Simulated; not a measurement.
## Magnetic orders of Fe₄C

Computed with an electronic-structure code, DFT PBE, scalar-relativistic, plane waves, PAW.

```
Fe C
1.0
    -3.04482    3.04482    1.23551
     3.04482   -3.04482    1.23551
     3.04482    3.04482   -1.23551
Fe C
4 1
Direct
  0.76340 0.57428 0.33768
  0.23660 0.42572 0.66232
  0.57428 0.23660 0.81088
  0.42572 0.76340 0.18912
  0.00000 0.00000 0.00000
```

```json
{
  "plane-wave cutoff": "420 eV",
  "Γ-centred k-mesh": "16×16×16",
  "occupation rule": "Gaussian smearing, 0.1 eV",
  "list of starting moments (μB, in atom order)": "5 5 5 5 0",
  "check for lower electronic states after the SCF": "off"
}
```

All runs keep this geometry, which isn't relaxed for the lowest state (largest force there 0.066 eV/Å, pressure -2.6 GPa) and needn't be a stable compound; relaxing each order can shift differences of a few meV. Site moments are spin moments in atom-centred spheres that scale with the neighbour distance. The states are those that the runs reached from these starts; a lower one can exist. No antiferromagnetic start is among these.

```tsv
start	ends	energy above lowest (meV/atom)	site moments (μB)	gap on mesh (eV)	P (GPa)
no spin	non-magnetic	0.00	none over 0.05	metal	-2.6
large parallel starting moments	non-magnetic	0.00	none over 0.05	metal	-2.6
```

Cost: 2 runs of about 7.1 core-minutes in all, on Arm Neoverse V2 (shared hosts).